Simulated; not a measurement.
HgSe:

```xyz
2
Lattice="0.0000 2.9046 2.9046 2.9046 0.0000 2.9046 2.9046 2.9046 0.0000" Properties=species:S:1:pos:R:3 pbc="T T T"
Hg    0.0000    0.0000    0.0000
Se    2.9046    2.9046    2.9046
```

Measurements of this composition are mostly on another form, of space group No. 216.

Base run:

```yaml
Program: an electronic-structure code
Functional: PBE
Potentials_or_basis: built-in PAW
Cutoff: "420 eV (not typed: the program's choice for these potentials)"
k_mesh: 8 × 8 × 8
Occupations: fermi-dirac, width 0.05 eV
Spin: no spin polarisation
```

Its results: band gap on the k mesh none (metal or under the smearing width); pressure -0.4 GPa.

Question: The run is repeated on the same cell with these changes: functional from PBE to PBEsol. What comes out?

Answer: Band gap on the k mesh none (metal or under the smearing width); pressure -4.3 GPa.

PBEsol binds more tightly than PBE, so the same cell stands under less pressure.

Caveats: spin-orbit coupling is left out, which moves the levels of the heavy elements (some runs); the PAW data sets come from PBE, with cores solved anew for the run's functional, which leaves a small shift of forces and pressure (some runs).

Wall time of the runs with 2 atoms in the input: PBE single point, 0.82 s on 2 threads of Arm Neoverse V2; PBEsol band structure, 3 s on 2 threads of Arm Neoverse V1. The times give a sense of scale, and aren't a controlled comparison. The hosts were shared with other jobs. The program was a development build.
